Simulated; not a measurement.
Space group Pm-3m (No. 221). a = 4.179 Å, b = 4.179 Å, c = 4.179 Å, α = 90.00°, β = 90.00°, γ = 90.00°
```csv
atom,site,symmetry,x,y,z
Ti,3c,4/mm.m,0.5000,0.5000,0.0000
Al,1a,m-3m,0.0000,0.0000,0.0000
C,1b,m-3m,0.5000,0.5000,0.5000
```

Equation of state of this Ti3AlC structure (not necessarily the ground state), with shape and atoms relaxed at each volume where symmetry leaves them free. It has no gap at any of these volumes. Level of theory: DFT PBE, scalar-relativistic, plane waves, PAW.

Settings: cutoff 420 eV, Γ-centred mesh 8×8×8 on the computed 5-atom cell, Gaussian smearing of 0.10 eV; no spin polarisation.

| V (Å³/atom) | E − E(largest V) (meV/atom) | P (GPa) |
| --- | --- | --- |
| 12.844 | 64.35 | 25.24 |
| 13.282 | 6.37 | 17.43 |
| 13.719 | -31.81 | 10.72 |
| 14.157 | -52.97 | 4.96 |
| 14.595 | -59.51 | 0.00 |
| 15.033 | -53.49 | -4.26 |
| 15.471 | -36.66 | -7.92 |
| 16.055 | 0.00 | -12.01 |

Fit a third-order Birch–Murnaghan equation to E(V).

V0 = 14.59 Å³/atom, B0 = 153 GPa, B0' = 4.0.

Cost: 8 of the runs behind this (inputs of 5 atoms) needed 1.7 to 11 s of wall time each (median 2 s), on 1 to 2 threads of Intel Xeon 6975P-C (Granite Rapids) or Intel Xeon Platinum 8259CL (Skylake/Cascade Lake). The hosts were shared, so the times are rough. The program was a development build.
